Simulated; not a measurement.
# CoO (Fm-3m): a series of runs

Aim: see how the results for CoO move with the level of theory and the settings. Levels: revPBE+D3(BJ)-ATM+U, LDA+U, PBEsol+U, PBE+D3(BJ), PBE+D4+U. Tasks: band structure, relaxation of cell and atoms, single point.

Everything below comes from runs of the program. Logs are shortened: lines on timing, memory, paths and dates and some standing lists are left out, and cuts for length are marked.

**1. Starting point**

Symmetry: Fm-3m, No. 225, cubic system. The conventional cell has a = 4.263 Å, b = 4.263 Å, c = 4.263 Å, α = 90.00°, β = 90.00°, γ = 90.00°. Co (site symmetry m-3m) has 6 O at 2.13 Å as nearest neighbours. O (site symmetry m-3m) is surrounded by 6 Co at 2.13 Å.

**2. Band structure, revPBE+D3(BJ)-ATM+U, collinear spin, ferromagnetic start (atoms moved at random, drawn with an rms of 0.02 Å)**

File input.yaml:

```yaml
crystal:
  lattice:
    - [0.0, 2.1315, 2.1315]
    - [2.1315, 0.0, 2.1315]
    - [2.1315, 2.1315, 0.0]
  atoms:
    - { symbol: Co, position: [0.006545, -0.000311, -0.000581], spin: 2.0 }
    - { symbol: O, position: [0.498015, 0.497364, 0.500976] }
hamiltonian:
  xc: revpbe
  pseudopotentials: { kind: paw }
  dispersion: d3bjatm
  hubbard: { sites: [{ species: Co, l: d, u_eff: 3.0 }] }
magnetization:
  spin_polarized: true
kpoints:
  mp_grid: { grid: [8, 8, 8] }
  band_path:
    path:
      - [[0.0, 0.0, 0.0], [0.5, 0.0, 0.5], [0.5, 0.25, 0.75], [0.375, 0.375, 0.75], [0.0, 0.0, 0.0], [0.5, 0.5, 0.5], [0.625, 0.25, 0.625], [0.5, 0.25, 0.75], [0.5, 0.5, 0.5], [0.375, 0.375, 0.75]]
      - [[0.625, 0.25, 0.625], [0.5, 0.0, 0.5]]
    npoints: 14
scf:
  occupations: { method: gaussian, width: 0.02 }
  n_extra_bands: 6
output:
  forces: true
  stress: true
  eigenvalues: true
  fatbands: false
```

Potentials or basis: built-in PAW.

Run with:

```sh
$ dft run input.yaml --threads 1 --pin off --max-ram 2560MiB --backend cpu --events-out ev --progress --plain --runs-dir out
```

Log:

```text
Warning: RAYON_NUM_THREADS=1 ignored (pool sized by the plan → 1); use --threads N
Co: projections on atomic orbitals take those of the free atom [Ne] 3s2 3p6 3d7 4s2, of charge +0.00 (hamiltonian.pseudopotentials.projection_atoms); the dataset's partial waves leave at most 1.4e-6 of an orbital's norm unspanned inside its sphere
O: projections on atomic orbitals take those of the free atom [He] 2s2 2p4, of charge +0.00 (hamiltonian.pseudopotentials.projection_atoms); the dataset's partial waves leave at most 1.9e-8 of an orbital's norm unspanned inside its sphere
scf.n_extra_bands = 6 over 12 filled bands (N_el = 23.0): the run solves 18 bands
Engine: dft, x86_64-unknown-linux-gnu
Pseudopotentials: kind: paw
Pseudopotential: Co, paw, valence charge 17, recommended cutoff 420 eV (normal), Co.paw
Pseudopotential: O, paw, valence charge 6, recommended cutoff 420 eV (normal), O.paw
Functional definition: revPBE
  parameter kappa = 1.245
  parameter beta = 0.06672455060314922
  exchange = pbe_x(kappa = kappa, mu = beta*pi^2/3)
  correlation = pbe_c(beta = beta)
Crystal: 2 atoms, lattice volume = 19.368 Å³
Basis set: ecut = 420 eV, 339 PW (Γ), exchange–correlation on 48×48×48 points (8 copies of the dense FFT grid, shifted against one another)
Bands: 18, of which v1, the nominal top of the filled ones, is band 12 counted from 1 (11 counted from 0)
Symmetry: 1 space group operations
Space group: P1 (ITA 1), of the structure as read, at distance tolerance 2.7e-5 Å
Magnetic group: BNS 1.1 (UNI 1), of the structure as read, at distance tolerance 2.7e-5 Å
k-points: 260 of 512 (time reversal used)
Non-local potential: Co, projectors of the file, l = 0: 3, l = 1: 2, l = 2: 3, l = 3: 1
Non-local potential: O, projectors of the file, l = 0: 2, l = 1: 2, l = 2: 1
PAW form: soft (Blöchl's): semilocal exchange-correlation on the pseudo side does not see the compensation charge
PAW frozen core: Co, regenerated for the run's functional, and the local potential with it (the file was generated under x = pbe(κ = 0.804, μ = 0.2195149727645171), c = pbe(β = 0.06672455060314922))
PAW frozen core: O, regenerated for the run's functional, and the local potential with it (the file was generated under x = pbe(κ = 0.804, μ = 0.2195149727645171), c = pbe(β = 0.06672455060314922))
PAW one-centre angular grid: Co, 590 points (default); XC on 64 Gauss nodes
PAW one-centre angular grid: O, 110 points (default); XC on 64 Gauss nodes
Initial density: superposition of atomic densities (chi_scale 0.1, normalization cell, long waves kept (reshape's long-wave potential 0.00 eV rms))
Starting moments: Σ|m| = 2 μB on 1 of 2 sites
Initial wavefunctions: pseudopotential atomic-orbital guess
Functional: x = revpbe(κ = 1.245, μ = 0.2195149727645171), c = pbe(β = 0.06672455060314922)
SCF iter   1: F=—  HF=-5698.995845 eV  |F-HF|=—  |Δ(HF+E_count)|=         —  Δρ=3.63e-1 (↑1.72e-1 ↓3.63e-1)  dr2=4.35e1  dr2_m=2.14e0  M=0.885 μB ∫|m|=0.885 μB  β_m=0.30  ethr=3.10e-3  ⟨swp⟩=5.0  Hψ=41285  notcnv=0
preconditioner: auto → none  [metal: Δε(μ)=0.035 eV  Ē_g=16.220 eV  σ=0.020 eV  W_gap=0.49  n_scr=8 (ndim 8)  ℏωp=32.7 eV  f_vac=0.000  D(μ)=2.79/eV (n_scr^D=58)  sad-step TF]
SCF iter   2: F=—  HF=-5696.060923 eV  |F-HF|=—  |Δ(HF+E_count)|=    2.93e0  Δρ=2.13e-1 (↑1.02e-1 ↓2.13e-1)  dr2=3.58e0  dr2_m=3.34e0  M=2.943 μB ∫|m|=2.943 μB  β_m=1.00  ethr=3.10e-3  ⟨swp⟩=3.0  Hψ=24738  notcnv=0  defer=738
SCF iter   3: F=—  HF=-5695.476577 eV  |F-HF|=—  |Δ(HF+E_count)|=   5.84e-1  Δρ=5.61e-2 (↑4.71e-2 ↓5.61e-2)  dr2=1.01e0  dr2_m=2.22e-2  M=2.998 μB ∫|m|=3.001 μB  β_m=1.00  ethr=3.10e-3  ⟨swp⟩=3.0  Hψ=22471  notcnv=0  defer=833
SCF iter   4: F=—  HF=-5695.885618 eV  |F-HF|=—  |Δ(HF+E_count)|=   4.09e-1  Δρ=4.24e-2 (↑2.81e-2 ↓4.24e-2)  dr2=1.81e-1  dr2_m=1.58e-1  M=2.672 μB ∫|m|=2.679 μB  β_m=0.30  ethr=3.10e-3  ⟨swp⟩=2.4  Hψ=20208  notcnv=0  defer=733
Mixer restart at iter 4: flushing history
spin-set hold released at iteration 4 (site moments contracting): the magnetisation degrees of freedom join the quasi-Newton model from the next iteration; the mixer history was flushed
SCF iter   5: F=—  HF=-5696.173638 eV  |F-HF|=—  |Δ(HF+E_count)|=   2.88e-1  Δρ=3.13e-2 (↑1.71e-2 ↓3.13e-2)  dr2=3.13e-1  dr2_m=1.94e-2  M=2.977 μB ∫|m|=2.986 μB  β_m=0.34  ethr=7.86e-4  ⟨swp⟩=2.7  Hψ=16127  notcnv=0  defer=655
SCF iter   6: F=—  HF=-5696.303844 eV  |F-HF|=—  |Δ(HF+E_count)|=   1.30e-1  Δρ=2.84e-2 (↑1.51e-2 ↓2.84e-2)  dr2=1.29e-1  dr2_m=4.69e-2  M=2.728 μB ∫|m|=2.738 μB  β_m=0.20  ethr=7.86e-4  ⟨swp⟩=3.0  Hψ=17633  notcnv=0  defer=655
SCF iter   7: F=—  HF=-5696.424684 eV  |F-HF|=—  |Δ(HF+E_count)|=   1.21e-1  Δρ=4.31e-3 (↑2.69e-3 ↓4.31e-3)  dr2=2.18e-3  dr2_m=8.25e-4  M=2.851 μB ∫|m|=2.864 μB  β_m=0.42  ethr=5.60e-4  ⟨swp⟩=2.0  Hψ=13988  notcnv=0  defer=655
SCF iter   8: F=—  HF=-5696.454530 eV  |F-HF|=—  |Δ(HF+E_count)|=   2.98e-2  Δρ=7.14e-3 (↑2.98e-3 ↓7.14e-3)  dr2=1.90e-3  dr2_m=3.17e-3  M=2.862 μB ∫|m|=2.879 μB  β_m=0.71  ethr=9.48e-6  ⟨swp⟩=2.2  Hψ=17512  notcnv=0  defer=655
SCF iter   9: F=—  HF=-5696.458574 eV  |F-HF|=—  |Δ(HF+E_count)|=   4.04e-3  Δρ=1.38e-2 (↑3.17e-3 ↓1.38e-2)  dr2=7.23e-3  dr2_m=9.50e-3  M=2.867 μB ∫|m|=2.884 μB  β_m=0.58  ethr=8.25e-6  ⟨swp⟩=1.6  Hψ=11069  notcnv=0  defer=656  recentre
[... 164 lines left out ...]
SCF iter  30: F=—  HF=-5697.215389 eV  |F-HF|=—  |Δ(HF+E_count)|=   4.00e-4  Δρ=5.90e-3 (↑8.36e-5 ↓5.90e-3)  dr2=1.34e-3  dr2_m=1.54e-3  M=3.000 μB ∫|m|=3.009 μB  β_m=0.25  ethr=8.24e-8  ⟨swp⟩=2.2  Hψ=12916  notcnv=0  defer=821
SCF iter   1: F=—  HF=-5697.196465 eV  |F-HF|=—  |Δ(HF+E_count)|=         —  Δρ=8.18e-3 (↑9.24e-5 ↓8.18e-3)  dr2=2.57e-3  dr2_m=2.97e-3  M=3.000 μB ∫|m|=3.009 μB  ethr=4.35e-6  ⟨swp⟩=2.9  Hψ=80288  notcnv=0
preconditioner: auto → none  [insulator: Δε(μ)=1.289 eV  Ē_g=16.409 eV  σ=0.020 eV  W_gap=1.00  n_scr=8 (ndim 8)  ℏωp=32.7 eV  f_vac=0.000  D(μ)=0.00/eV (n_scr^D=0)  ε∞_Penn≈5.0]
SCF iter   2: F=—  HF=-5697.222085 eV  |F-HF|=—  |Δ(HF+E_count)|=   2.56e-2  Δρ=9.70e-4 (↑9.70e-4 ↓7.53e-4)  dr2=1.34e-4  dr2_m=5.36e-5  M=3.000 μB ∫|m|=3.009 μB  ethr=4.35e-6  ⟨swp⟩=4.1  Hψ=82009  notcnv=0
SCF iter   3: F=—  HF=-5697.222901 eV  |F-HF|=—  |Δ(HF+E_count)|=   8.16e-4  Δρ=9.54e-5 (↑9.54e-5 ↓9.05e-5)  dr2=2.45e-6  dr2_m=1.68e-7  M=3.000 μB ∫|m|=3.009 μB  ethr=5.81e-7  ⟨swp⟩=4.1  Hψ=45749  notcnv=0
SCF iter   4: F=-5697.222900 eV  HF=-5697.222900 eV  |F-HF|=2.06e-8  |Δ(HF+E_count)|=   3.35e-7  Δρ=1.07e-5 (↑8.67e-6 ↓1.07e-5)  dr2=1.58e-8  dr2_m=2.78e-9  M=3.000 μB ∫|m|=3.009 μB  ethr=4.35e-10  ⟨swp⟩=3.5  Hψ=40071  notcnv=0
SCF iter   5: F=-5697.222900 eV  HF=-5697.222900 eV  |F-HF|=2.06e-8  |Δ(HF+E_count)|=    0.00e0  Δρ=1.07e-5 (↑8.67e-6 ↓1.07e-5)  dr2=1.58e-8  dr2_m=2.78e-9  M=3.000 μB ∫|m|=3.009 μB  ethr=6.86e-11  ⟨swp⟩=1.5  Hψ=34003  notcnv=0
WARN: dispersion: an atom stands within reach of a switch of its C6 between two reference coordination numbers of its element: through that C6 alone, e_disp changes by 0.025 eV or more while the distances to its neighbours run over a stretch of 0.05 Å that contains this geometry (sites counted from 0 in the run's list of atoms or, in a supercell that it derives, in that cell's: here a list of 2) — site 0 (Co): coordination number 5.154 (about 4.26 to 6.05 with every neighbour 0.05 Å farther or nearer), switch near 5.352 between the references 2.926 (weight 1.00) and 7.779 (weight 0.00), e_disp changing by some 0.14 eV. This is how the published method behaves, and the energy and the forces stay consistent. Where you compare this geometry's total energy with another's, compare their components.e_disp too, and, where the geometries are yours to choose, keep both on one side of the switch, which a site's coordination number tells: a relaxation that ends in reach of it can search the other side under relax.adjacent_minimum: search, except where no move that the cell, the constraints and the symmetry allow carries the atom there
SCF 4 converged in 5 iterations: F = -5697.222900 eV  dr2 = 1.58e-8
The result is that of the SCF that stage 3 started: 0.77 eV lower in free energy than the state whose close was followed first; 120 iterations were spent on what was left
WARN: The SCF behind a search for a lower state had not converged behind 30 iterations. Another took its place, and the run ends on its state or on one found behind it. That no lower state lies beside that one is not known: compare its free energy with those of runs from other starting moments or densities.
NSCF: frozen V_eff on 142 k-points
SCF converged after 5 iterations
Stability not told: the lowest value that the SCF's own minimisation read on its close, 6.3e-2 (residual 1.1e-3), is positive but too near zero to vouch for directions that it does not look along: no lower mode is shown, and none is ruled out
Magnetization: 3.0000 μB (13.0000 up, 10.0000 down)
Absolute magnetization: 3.0069 μB (∫|ρ↑−ρ↓|, with the PAW one-centre terms)
Spin contamination: 0.0033 ħ² per cell (⟨S²⟩ above its minimum at these occupations)
Per-site moments (μB) at R_I (Å): [(2.5916500263701896, 0.8697214311577838), (0.23236461626805724, 0.8697214311577838)]
Free energy (F): -5697.222900 eV
Harris-Foulkes:  -5697.222900 eV  (|F-HF|=2.06e-8)
Internal energy: -5697.222900 eV  (E = F + TS)
E sigma→0 (E₀):  -5697.222900 eV
Fermi energy:    14.193319 eV
--- Per-component energies (eV) ---
  E_band       = -314.791121
  E_kinetic    = 617.536609
  E_local      = -3436.428748  (includes V_loc(G=0)·N_el)
  E_nonlocal   = 514.176115
  E_hartree    = 1411.340297
  E_xc         = -229.281894
  E_vxc        = -294.141046  (∫ρ·V_xc dr)
  E_hubbard    = 0.472106  (on-site DFT+U / exact-exchange correction)
  E_vhub       = -9.982340  (the Hubbard potential's part of the band-sum identity)
  E_paw        = -1682.078841  (= ΣΔE_a)
  E_vpaw       = -528.630333  (= ΣTr[D̂ρ^β])
  E_aug_tail   = 0.002526  (compensation charges beyond the density's cutoff)
  E_ewald      = -2891.944530
  E_disp       = -0.968113  (pairwise vdW)
  E_core_change = -0.048428  (= ΣΔE_core)
  E_smearing   = -0.000000  (= −TS)
  E_closure    = -0.000000  (closes the sum)
  Σ components = -5697.222900   (vs F -5697.222900, Δ=0.00e0)
--- Forces (eV/Å), atoms counted from 1 ---
  atom   1  Co    -0.00166417    -0.08641107    -0.11694392
  atom   2  O      0.00166837     0.08640394     0.11695627
  max |Σ_I F_I| component: 1.23e-5 eV/Å
--- Stress (GPa, compression-positive) ---
        4.556621       0.697766      -0.698996
        0.698134       4.621493       0.672441
       -0.699523       0.671076       4.736463
  P = ⅓ Tr σ = 4.6382 GPa (46.382 kbar)
--- Band table (eV; the first three rows and the last of 520) ---
  k-point 0 ↑: bands = ["-83.2856", "-47.0156", "-46.2380", "-46.2357", "-6.0259", "8.2974", "8.9335", "8.9427", "9.5714", "9.5740", "11.1311", "11.1982", "11.2003", "14.9351", "30.6410", "31.6734", "32.0412", "32.0453"]
  k-point 1 ↑: bands = ["-83.2852", "-47.0168", "-46.2407", "-46.2386", "-5.8626", "8.2225", "8.5247", "8.5841", "9.1494", "9.6017", "10.7161", "11.6462", "11.7425", "15.9962", "28.2187", "31.0977", "31.3887", "32.8993"]
  k-point 2 ↑: bands = ["-83.2843", "-47.0198", "-46.2525", "-46.2405", "-5.4395", "7.4160", "7.6877", "7.8351", "8.8425", "9.8307", "10.6916", "12.5256", "12.6367", "17.7161", "25.4661", "29.2917", "29.5244", "33.3259"]
  k-point 259 ↓: bands = ["-80.0016", "-43.4590", "-43.2190", "-43.1860", "-4.3464", "6.2732", "9.2120", "9.8497", "12.5739", "12.7198", "15.7648", "17.5011", "17.6180", "19.3859", "24.2518", "27.9811", "28.0041", "34.9377"]
Occupation matrices written to <dir>
```

It took 4 min on 1 thread of INTEL XEON PLATINUM 8581C at 2.10GHz (Emerald Rapids), shared host; peak memory 0.93 GiB.

Results:

- Free energy: -5697.2229 eV
- Pressure: 4.6 GPa
- Largest force: 0.145 eV/Å
- Band gap on the k mesh: 1.18 eV, indirect (least direct gap 2.07 eV)
- Band gap along the path: 1.18 eV, indirect (least direct gap 2.14 eV)
- Net moment: 3.00 μB per cell
- Absolute moment: 3.01 μB per cell
- Site moments: Co +2.59; O +0.23 μB

Forces in eV/Å, atoms in the order of the input:
```
Co  -0.002 -0.086 -0.117
O    0.002  0.086  0.117
```

Levels at the corners of the path, in eV from the valence-band top:
Spin up:
```
point  band 9  band 10  band 11  band 12  band 13  band 14  band 15  band 16  band 17  band 18
    Γ   -4.03    -4.03    -2.47    -2.40    -2.40     1.33    17.04    18.07    18.44    18.44
    X   -3.77    -3.72    -3.66    -3.61    -3.01     6.10    10.31    11.87    15.99    16.15
    W   -3.91    -3.81    -2.94    -2.83    -1.87     8.42    10.40    10.40    12.95    21.26
    K   -4.52    -3.76    -2.72    -2.63    -1.65     7.73    10.05    10.26    15.27    17.92
    Γ   -4.03    -4.03    -2.47    -2.40    -2.40     1.33    17.04    18.07    18.44    18.44
    L   -4.47    -3.39    -2.45    -0.11     0.00     5.40     9.81    13.54    13.73    20.70
    U   -4.26    -3.28    -3.14    -2.77    -1.62     7.68    10.01    10.24    15.42    17.85
    W   -3.91    -3.81    -2.94    -2.83    -1.87     8.42    10.40    10.40    12.95    21.26
    L   -4.47    -3.39    -2.45    -0.11     0.00     5.40     9.81    13.54    13.73    20.70
    K   -4.52    -3.76    -2.72    -2.63    -1.65     7.73    10.05    10.26    15.27    17.92
    U   -4.26    -3.28    -3.14    -2.77    -1.62     7.68    10.01    10.24    15.42    17.85
    X   -3.77    -3.72    -3.66    -3.61    -3.01     6.10    10.31    11.87    15.99    16.15
```
Spin down:
```csv
point,band 8,band 9,band 10,band 11,band 12,band 13
Γ,-2.02,-2.01,-2.00,1.18,1.67,1.68
X,-3.30,-3.00,-1.41,1.81,2.20,2.54
W,-4.37,-1.53,-1.36,2.00,2.42,3.04
K,-3.63,-1.76,-1.10,1.88,2.60,3.04
Γ,-2.02,-2.01,-2.00,1.18,1.67,1.68
L,-3.75,-1.03,-0.88,2.16,3.90,4.01
U,-3.68,-1.97,-1.42,2.04,2.66,3.04
W,-4.37,-1.53,-1.36,2.00,2.42,3.04
L,-3.75,-1.03,-0.88,2.16,3.90,4.01
K,-3.63,-1.76,-1.10,1.88,2.60,3.04
U,-3.68,-1.97,-1.42,2.04,2.66,3.04
X,-3.30,-3.00,-1.41,1.81,2.20,2.54
```

Eigenvalues of the final occupation matrices:
```
  site  spin  trace               eigenvalues
site 1     1   4.99  1.00 1.00 1.00 1.00 1.00
site 1     2   2.30  0.05 0.13 0.13 0.99 0.99
```

Caveat: the magnetic or orbital state may not be the lowest; the pressure holds a Pulay correction of +0.7 GPa for the finite cutoff; a cell with one magnetic atom can't hold antiferromagnetic order, which such compounds often take; the PAW data sets come from PBE, with cores solved anew for the run's functional, which leaves a small shift of forces and pressure. The state reached can hang on the start; a lower one may exist.

**3. Relaxation of cell and atoms, LDA+U, collinear spin, program default start**

File input.yaml:

```yaml
crystal:
  lattice:
    - [0.0, 2.1315, 2.1315]
    - [2.1315, 0.0, 2.1315]
    - [2.1315, 2.1315, 0.0]
  atoms:
    - { symbol: Co, position_ang: [0.0, 0.0, 0.0] }
    - { symbol: O, position_ang: [2.1315, 2.1315, 2.1315] }
hamiltonian:
  xc: lda
  pseudopotentials: { kind: paw }
  hubbard: { sites: [{ species: Co, l: d, u_eff: 5.0 }] }
magnetization:
  spin_polarized: true
kpoints:
  mp_grid: { grid: [11, 11, 11] }
scf:
  occupations: { method: gaussian, width: 0.02 }
output:
  forces: true
  stress: true
relax:
  f_tol: 0.01
  max_steps: 40
  cell: { stress_tol: 0.05 }
```

Potentials or basis: built-in PAW.

Run with:

```sh
$ dft run input.yaml --threads 1 --pin off --max-ram 2560MiB --backend cpu --events-out ev --progress --plain --runs-dir out
```

Run time: 38 s. Hardware: 1 thread of INTEL XEON PLATINUM 8581C at 2.10GHz (Emerald Rapids), shared host; peak memory 0.44 GiB.

It converged, with:

```
Free energy                            : -5614.3256 eV
Relaxed volume                         : 8.38 Å³/atom
Relaxed cell                           : a = 2.872 Å, b = 2.872 Å, c = 2.872 Å, α = 60.00°, β = 60.00°, γ = 60.00°
Space group after relaxing (to 0.05 Å) : Fm-3m (No. 225)
Energy gained by relaxing              : 197.5 meV/atom
Ionic steps                            : 9
Pressure after relaxing                : 0.0 GPa
Net moment                             : 1.00 μB per cell
Absolute moment                        : 1.37 μB per cell
Site moments                           : Co +1.10; O -0.17 μB
```

The path:
| step | energy change (eV) | largest force (eV/Å) | volume (Å³) |
| --- | --- | --- | --- |
| 1 | 0.0000 | 0.0000 | 19.37 |
| 2 | -0.0610 | 0.0000 | 18.54 |
| 3 | -0.3490 | 0.0000 | 17.89 |
| 4 | -0.4028 | 0.0000 | 16.59 |
| 5 | -0.4034 | 0.0000 | 16.84 |
| 6 | -0.4036 | 0.0000 | 16.81 |
| 7 | -0.3950 | 0.0000 | 16.81 |
| 8 | -0.3955 | 0.0000 | 16.76 |
| 9 | -0.3951 | 0.0000 | 16.76 |

Final structure:
```xyz
2
Lattice="0.0000 2.0310 2.0310 2.0310 0.0000 2.0310 2.0310 2.0310 0.0000" Properties=species:S:1:pos:R:3 pbc="T T T"
Co    0.0000    0.0000    0.0000
O     2.0310    2.0310    2.0310
```

Eigenvalues of the final occupation matrices:
| site | spin | trace | eigenvalues |
| --- | --- | --- | --- |
| site 1 | 1 | 4.40 | 0.71 0.71 0.99 0.99 0.99 |
| site 1 | 2 | 3.22 | 0.12 0.12 0.99 0.99 0.99 |

Caveat: the magnetic or orbital state may not be the lowest; the plane-wave basis is chosen anew once the cell has moved, so the energies of steps on either side of that aren't comparable; the pressure holds a Pulay correction of +1.1 GPa for the finite cutoff; the volume moved by -13 % from the deposited cell, more than functionals usually miss; a cell with one magnetic atom can't hold antiferromagnetic order, which such compounds often take; the PAW data sets come from PBE, with cores solved anew for the run's functional, which leaves a small shift of forces and pressure.

(Continued in part 2 of 2.)
